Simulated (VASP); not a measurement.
# MgTe (Fm-3m) in VASP: single point with PBEsol

Aim: the single point of MgTe with PBEsol.

Everything below comes from runs of VASP 6.6.1. Logs are shortened: lines on timing, memory, paths and dates and some standing lists are left out, and cuts for length are marked.

### Step 1. The structure

Symmetry: Fm-3m, No. 225, cubic system. Conventional cell: a = 5.945 Å, b = 5.945 Å, c = 5.945 Å, α = 90.00°, β = 90.00°, γ = 90.00°. Around Mg (site symmetry m-3m) lie 6 Te at 2.97 Å. Around Te (site symmetry m-3m) lie 6 Mg at 2.97 Å.

The cell comes from a database or a generator and needn't be the stable form of this composition.

### Step 2. Single point, PBEsol

INCAR reads:

```
SYSTEM = MgTe
ALGO = Fast ; EDIFF = 1E-6
ENCUT = 520 ; GGA = PS
ISIF = 2 ; ISMEAR = 0
LASPH = .TRUE. ; LCHARG = .TRUE.
LELF = .TRUE. ; LREAL = .FALSE.
LVHAR = .TRUE. ; LWAVE = .FALSE.
NBANDS = 11 ; NELM = 100
PREC = Accurate ; SIGMA = 0.01
```

KPOINTS reads:

```
k-points
0
G
  6 6 6
  0 0 0
```

POSCAR reads:

```
MgTe
1.0
    4.2036020000      0.0000000000      0.0000000000
    2.1018010000      3.6404261194      0.0000000000
    2.1018010000      1.2134753731      3.4322266606
Mg Te
1 1
Direct
    0.0000000000      0.0000000000      0.0000000000
    0.5000000000      0.5000000000      0.5000000000
```

Potentials or basis: VASP PAW PBE potentials, release 64 (Mg, Te).

Command:

```bash
cat potpaw_PBE.64/Mg/POTCAR potpaw_PBE.64/Te/POTCAR > POTCAR
mpirun -np 1 vasp_std > vasp.out
```

OUTCAR:

```text
SYSTEM = MgTe
   EDIFF = 1E-6
   ENCUT = 520
   GGA = PS
   ISIF = 2
   ISMEAR = 0
   LASPH = .TRUE.
   LREAL = .FALSE.
   NELM = 100
   PREC = Accurate

 ion  position               nearest neighbor table
   1  0.000  0.000  0.000-   2 2.97   2 2.97   2 2.97   2 2.97   2 2.97   2 2.97
   2  0.500  0.500  0.500-   1 2.97   1 2.97   1 2.97   1 2.97   1 2.97   1 2.97

  LATTYP: Found a face centered cubic cell.
 ALAT       =     5.9447909592

  Lattice vectors:

 A1 = (   4.2036020000,   0.0000000000,   0.0000000000)
 A2 = (   2.1018010000,   3.6404261194,   0.0000000000)
 A3 = (   2.1018010000,   1.2134753731,   3.4322266606)

Analysis of symmetry for initial positions (statically):
=====================================================================
 Subroutine PRICEL returns:
 Original cell was already a primitive cell.

 Routine SETGRP: Setting up the symmetry group for a
 face centered cubic supercell.

 Subroutine GETGRP returns: Found 48 space group operations
 (whereof 48 operations were pure point group operations)
 out of a pool of 48 trial point group operations.

The static configuration has the point symmetry O_h .

Analysis of symmetry for dynamics (positions and initial velocities):
=====================================================================
 Subroutine PRICEL returns:
 Original cell was already a primitive cell.

 Routine SETGRP: Setting up the symmetry group for a
 face centered cubic supercell.

 Subroutine GETGRP returns: Found 48 space group operations
 (whereof 48 operations were pure point group operations)
 out of a pool of 48 trial point group operations.

The dynamic configuration has the point symmetry O_h .

 Subroutine INISYM returns: Found 48 space group operations
 (whereof 48 operations are pure point group operations),
 and found     1 'primitive' translations

----------------------------------------------------------------------------------------

                                     Primitive cell

  volume of cell :      52.5230

  direct lattice vectors                    reciprocal lattice vectors
     4.203602000  0.000000000  0.000000000     0.237891218 -0.137346559 -0.097118683
     2.101801000  3.640426119  0.000000000     0.000000000  0.274693118 -0.097118683
     2.101801000  1.213475373  3.432226661     0.000000000  0.000000000  0.291356049

  length of vectors
[... 80 lines left out ...]
   ISYM   =      2    0-nonsym 1-usesym 2-fastsym
   POTIM  = 0.5000    time-step for ionic-motion
   TEBEG  =    0.0;   TEEND  =   0.0 temperature during run
   PSTRESS=    0.0 pullay stress
   NELECT =       8.0000    total number of electrons
   NUPDOWN=      -1.0000    fix difference up-down
   EMIN   =  10.00;   EMAX   =-10.00  energy-range for DOS
   EFERMI =   0.00;   METHOD = LEGACY
   ISMEAR =     0;   SIGMA  =   0.01  broadening in eV -4-tet -1-fermi 0-gaus
   EFERMI_NEDOS =   21; number of points for ismear=-14 and -15
   IALGO  =     68    algorithm
   IMIX   =      4    mixing-type and parameters
     AMIX     =   0.40;   BMIX     =  1.00
     AMIX_MAG =   1.60;   BMIX_MAG =  1.00
  volume/ion in A,a.u.               =      26.26       177.22
  Fermi-wavevector in a.u.,A,eV,Ry     =   0.874289  1.652166 10.400033  0.764381
  Thomas-Fermi vector in A             =   1.993799
   LORBIT       =      0    0 simple, 1 ext, 2 COOP (PROOUT), +10 PAW based schemes
   GGA     = PS    functional components
   LHFCALC =     F    Hartree Fock is set to
   AEXX    =    0.0000 exact exchange contribution
   IVDW    =     0    specifies the selected vdW correction
   LEPSILON=     F    determine dielectric tensor
   LRPA    =     F    only Hartree local field effects (RPA)
 non-spin polarized calculation
 RMM-DIIS sequential band-by-band and
 Gauss-broadening in eV      SIGMA  =   0.01
  energy-cutoff  :      520.00
  volume of cell :       52.52
 maximum number of plane-waves:      1428
   NGX = 15   NGY = 15   NGZ = 15

 number of electron       7.9999999 magnetization

 Free energy of the ion-electron system (eV)
  ---------------------------------------------------
  ext. energy  EPLUGINS =         0.00000000
  ---------------------------------------------------
  free energy    TOTEN  =        -6.88881706 eV

  energy without entropy =       -6.88881706  energy(sigma->0) =       -6.88881706

 E-fermi :   4.5224     XC(G=0):  -9.1992

 val. band max:        4.4797078497   @ k =   0.0000   0.0000   0.0000
 cond. band min:       4.8986070336   @ k =   0.5000   0.5000   0.0000
 fundamental gap:      0.4188991840
 Fermi energy:         4.5224448174

 k-point     1 :       0.0000    0.0000    0.0000
  band No.  band energies     occupation
      1      -6.9767      2.00000
      2       4.4797      2.00000
      3       4.4797      2.00000
      4       4.4797      2.00000
      5       6.5988      0.00000
      6      10.4260      0.00000
      7      10.4260      0.00000
      8      10.4260      0.00000
      9      12.6935      0.00000
     10      12.6940      0.00000
     11      12.9747      0.00000
[... 197 lines left out ...]
 k-point    16 :      -0.3333    0.5000    0.1667
  band No.  band energies     occupation
      1      -5.4637      2.00000
      2       0.7449      2.00000
      3       1.8047      2.00000
      4       1.8889      2.00000
      5       6.7604      0.00000
      6       9.1746      0.00000
      7      10.8983      0.00000
      8      12.6771      0.00000
      9      14.8815      0.00000
     10      15.9735      0.00000
     11      16.9275      0.00000

------------------------ aborting loop because EDIFF is reached ----------------------------------------

  FORCE on cell =-STRESS in cart. coord.  units (eV):
  Direction    XX          YY          ZZ          XY          YZ          ZX
  --------------------------------------------------------------------------------------
  -------------------------------------------------------------------------------------
  Total       -0.2940483     -0.2940483     -0.2940483      0.0000000      0.0000000      0.0000000
  in kB       -8.9697334     -8.9697334     -8.9697334      0.0000000      0.0000000      0.0000000
  external PRESSURE =      -8.9697334 kB  Pullay stress =       0.0000000 kB

 VOLUME and BASIS-vectors are now :
 -----------------------------------------------------------------------------
  energy-cutoff  :      520.00
  volume of cell :       52.52
      direct lattice vectors                 reciprocal lattice vectors
     4.203602000  0.000000000  0.000000000     0.237891218 -0.137346559 -0.097118683
     2.101801000  3.640426119  0.000000000     0.000000000  0.274693118 -0.097118683
     2.101801000  1.213475373  3.432226661     0.000000000  0.000000000  0.291356049

 POSITION                                       TOTAL-FORCE (eV/Angst)
 -----------------------------------------------------------------------------------
      0.00000      0.00000      0.00000        -0.000000     -0.000000      0.000000
      4.20360      2.42695      1.71611         0.000000      0.000000      0.000000
 -----------------------------------------------------------------------------------
    total drift:                               -0.000000      0.000000     -0.000000

  FREE ENERGIE OF THE ION-ELECTRON SYSTEM (eV)
  ---------------------------------------------------
  free  energy   TOTEN  =        -6.8888170565 eV

  energy  without entropy=       -6.8888170565  energy(sigma->0) =       -6.88881706
```

stdout:

```text
POSCAR found type information on POSCAR MgTe
 POSCAR found :  2 types and       2 ions
 scaLAPACK will be used
 -----------------------------------------------------------------------------
|                                                                             |
|                                                                             |
|     You enforced a specific xc type in the INCAR file but a different       |
|     I HOPE YOU KNOW WHAT YOU ARE DOING!                                     |
|                                                                             |
 -----------------------------------------------------------------------------

 LDA part: xc-table for (Slater+PW92), standard interpolation
 POSCAR, INCAR and KPOINTS ok, starting setup
 FFT: planning ... GRIDC
 FFT: planning ... GRID_SOFT
 FFT: planning ... GRID
 WAVECAR not read
 entering main loop
```

Run time: 6.9 s. Hardware: 1 thread of Intel Xeon 6975P-C (Granite Rapids), shared host; peak memory 0.17 GiB.

What came out:

| Property | Result |
| --- | --- |
| Free energy | -6.8888 eV |
| Pressure | -0.9 GPa |
| Band gap on the k mesh | 0.42 eV, indirect (least direct gap 2.12 eV) |

Levels at points of the mesh, in eV from the valence-band top:
```csv
k point,band 1,band 2,band 3,band 4,band 5,band 6,band 7,band 8,band 9
"(0.00, 0.00, 0.00)",-11.46,0.00,0.00,0.00,2.12,5.95,5.95,5.95,8.21
"(0.50, 0.00, 0.00)",-10.32,-4.88,-0.52,-0.52,3.08,4.41,4.41,6.05,10.21
"(0.50, 0.50, 0.00)",-9.97,-4.13,-1.83,-1.83,0.42,3.00,10.01,10.01,10.55
```

Caveat: the PAW data sets were made with another functional, which shifts forces and pressure a little; spin-orbit coupling is left out, which moves the levels of the heavy elements. A k mesh can miss the band edges.
